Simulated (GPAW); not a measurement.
Runs of GPAW 26.7.0 on AlN. It takes space group F-43m (No. 216, cubic). The conventional cell has a = 4.368 Å, b = 4.368 Å, c = 4.368 Å, α = 90.00°, β = 90.00°, γ = 90.00°. Around Al (site symmetry -43m) lie 4 N at 1.89 Å. N (site symmetry -43m) is surrounded by 4 Al at 1.89 Å. Measurements of this composition are mostly on another form, of space group No. 186.

| task | level | potentials or basis | cell | k mesh | cutoff (eV) | smearing | optimizer | fmax | max steps | convergence | band path | gap on the mesh (eV) | pressure (GPa) | V0 of scaled cells (Å³/atom) | B0 (GPa) |
| --- | --- | --- | --- | --- | --- | --- | --- | --- | --- | --- | --- | --- | --- | --- | --- |
| relaxation of cell and atoms | PBEsol+D3(BJ) | PAW data sets generated in the run's folder for this functional, pw | relaxed | 10 × 10 × 10 | 800 | fermi-dirac 0.05 eV | BFGS | 0.02 eV/Å | 60 | density=1e-05 forces=0.0001 | - | 3.18 | 0.0 | - | - |
| band structure | PBEsol | PAW data sets generated in the run's folder for this functional, pw | as given | 10 × 10 × 10 | 800 | fermi-dirac 0.05 eV | - | - | - | - | GXWKGLUWLK,UX | 3.18 | 2.2 | - | - |
| dielectric tensor | LDA | the program's PAW data sets (release 1.2.1) made for this functional, pw | as given | 8 × 8 × 8 | 600 | fermi-dirac 0.001 eV | - | - | - | - | - | 3.24 | - | - | - |
| band structure | SOGGA | PAW data sets generated in the run's folder for this functional, pw | as given | 10 × 10 × 10 | 800 | fermi-dirac 0.05 eV | - | - | - | - | GXWKGLUWLK,UX | 3.18 | (b) | - | - |
| equation of state | PW91 | PAW data sets generated in the run's folder for this functional, pw | as given | 10 × 10 × 10 | 800 | fermi-dirac 0.05 eV | - | - | - | - | - | - | - | 10.71 | 195 |
| equation of state | optPBE-vdW | GPAW PAW data sets (gpaw-data 1.2.1), pw | as given | 10 × 10 × 10 | 800 | fermi-dirac 0.05 eV | - | - | - | - | - | - | - | 10.84 | 190 |
| band structure | r4SCAN | GPAW PAW data sets (gpaw-data 1.2.1), pw | as given | 10 × 10 × 10 | 800 | fermi-dirac 0.05 eV | - | - | - | - | GXWKGLUWLK,UX | 3.96 | 1.0 | - | - |
| equation of state | vdW-DF-cx | GPAW PAW data sets (gpaw-data 1.2.1), pw | as given | 10 × 10 × 10 | 800 | fermi-dirac 0.05 eV | - | - | - | - | - | - | - | 10.71 | 195 |
| band structure | r2SCAN | GPAW PAW data sets (gpaw-data 1.2.1), pw | as given | 10 × 10 × 10 | 800 | fermi-dirac 0.05 eV | - | - | - | - | GXWKGLUWLK,UX | 3.99 | 0.9 | - | - |
| equation of state | PBE | SG15 ONCV 1.2, pw | as given | 10 × 10 × 10 | 1100 | fermi-dirac 0.05 eV | - | - | - | - | - | - | - | 10.64 | 194 |
| band structure | BP86 | PAW data sets generated in the run's folder for this functional, pw | as given | 10 × 10 × 10 | 800 | fermi-dirac 0.05 eV | - | - | - | - | GXWKGLUWLK,UX | (a) | 6.0 | - | - |

Alike in all rows: no spin polarisation.

Fill in the values left out.

(a) 3.42; (b) 1.9.

Caveats: the PAW data sets were made with another functional, which shifts forces and pressure a little (some runs); the real-space grid changes only in steps as the cell moves (some runs); the long-wavelength limit can be off by a per cent or two (some runs).

A k mesh can miss the band edges.

Not every run made on this cell is shown here.

Run times: 11 timed runs behind this (inputs of 2 atoms) took 19 s to 5.4 min of wall time each (median 65 s), on one thread of various AMD EPYC, Arm Neoverse and Intel Xeon processors. For example: PBEsol band structure, 19 s; SOGGA band structure, 25 s; PBEsol+D3(BJ) cell relaxation, 31 s; vdW-DF-cx equation of state, 65 s; optPBE-vdW equation of state, 75 s; PBE equation of state, 92 s. This isn't a like-for-like benchmark. The hosts were shared with other jobs, which can slow a run.
